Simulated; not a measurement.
BeS with phosphorus replacing S: gradients before and after relaxing the atoms

Start: a supercell of BeS (zinc blende type, F-43m) built from a computed structure from the Materials Project (it need not be an observed phase), with all atoms left at the host's positions.

Space group F-43m (No. 216); a = 14.6109 Å.

```csv
site,Wyckoff,site symmetry,x,y,z
Be1,16e,.3m,0.4167,0.0833,0.4167
Be3,24g,2.mm,0.7500,0.0833,0.7500
Be5,48h,..m,0.7500,0.9167,0.5833
Be14,4d,-43m,0.7500,0.7500,0.7500
Be18,16e,.3m,0.0833,0.5833,0.9167
P,4a,-43m,0.5000,0.0000,0.5000
S29,48h,..m,0.6667,0.0000,0.6667
S32,16e,.3m,0.8333,0.8333,0.6667
S36,16e,.3m,0.1667,0.6667,0.8333
S42,24f,2.mm,0.0000,0.6667,0.0000
```

One atom of each set is listed; the run and its k-mesh use a cell of 54 atoms with edges of 10.33, 10.33, 10.33 Å.

Level of theory: DFT, PBE, plane waves and PAW, scalar-relativistic, 420 eV cutoff, Γ-centred 2×2×2 k-points, Fermi–Dirac smearing 0.01 eV, cell charge -1.

The largest force at the start is 0.55 eV/Å. Relaxing the ions at fixed cell moves them by 0.036 Å at most (atom 1, Be) and 0.014 Å rms.

| site | moved (Å) | first shell before | first shell after | V_zz before (10²¹ V/m²) | η before |
| --- | --- | --- | --- | --- | --- |
| Be1 | 0.036 | 1 P at 2.11 Å, 3 S at 2.11 Å | 1 P at 2.07 Å, 3 S at 2.13 Å | -0.50 | 0.00 |
| Be3 | 0.016 | 4 S at 2.11 Å | 4 S at 2.09–2.12 Å | 0.054 | 0.28 |
| Be5 | 0.014 | 4 S at 2.11 Å | 4 S at 2.10–2.12 Å | 0.033 | 0.94 |
| P | 0.000 | 4 Be at 2.11 Å | 4 Be at 2.07 Å | 0.00 | – |
| S29 | 0.012 | 4 Be at 2.11 Å | 4 Be at 2.09–2.13 Å | -1.41 | 0.18 |
| S32 | 0.000 | 4 Be at 2.11 Å | 4 Be at 2.11 Å | 0.36 | 0.00 |
| S36 | 0.002 | 4 Be at 2.11 Å | 4 Be at 2.11–2.12 Å | 0.38 | 0.00 |
| S42 | 0.001 | 4 Be at 2.11 Å | 4 Be at 2.11–2.12 Å | 0.18 | 0.02 |

Task: What are V_zz and η after the relaxation?

Result: 

| site | V_zz after | η after | change of V_zz |
| --- | --- | --- | --- |
| Be1 | -0.55 | 0.00 | -0.05 |
| Be3 | 0.078 | 0.52 | +0.02 |
| Be5 | -0.051 | 0.81 | – |
| P | 0.00 | – | 0.00 |
| S29 | -1.17 | 0.16 | +0.24 |
| S32 | 0.21 | 0.00 | -0.15 |
| S36 | 0.17 | 0.00 | -0.21 |
| S42 | -0.095 | 0.97 | – |

The largest change of V_zz along a kept axis is on S29, from -1.41 to -1.17. In per cent, |V_zz| changes by +9 on Be, -17 on S (all sites that start above 0.5). On S42, Be5 the largest principal value lies along another axis in the second run, so the two V_zz can't be compared directly. Other sites with |V_zz| of 0.02 or less aren't listed.

The defect repeats with the cell of 54 atoms, so it feels its images: sites between two images don't show the values beside a lone defect, and zeros or small values of η there can come from the images' arrangement. A uniform background compensates the cell's charge.
Before: The neighbours have not yet relaxed around the defect (largest force 0.55 eV/Å), so a real crystal will differ.
After: The relaxation keeps the site symmetry -43m of the start, so the impurity can't leave its site; a start off the site could end lower.

Of two timed runs behind this (inputs of 54 atoms), the shorter needed 48 s of wall time and the longer 88 s, on one thread of Arm Neoverse V2. Launch command: `dft run input.yaml --threads 1 --pin off --max-ram 3072MiB --backend cpu --events-out ev --progress --plain --runs-dir out`. The machines were shared, so the times are rough. The program was a development build.
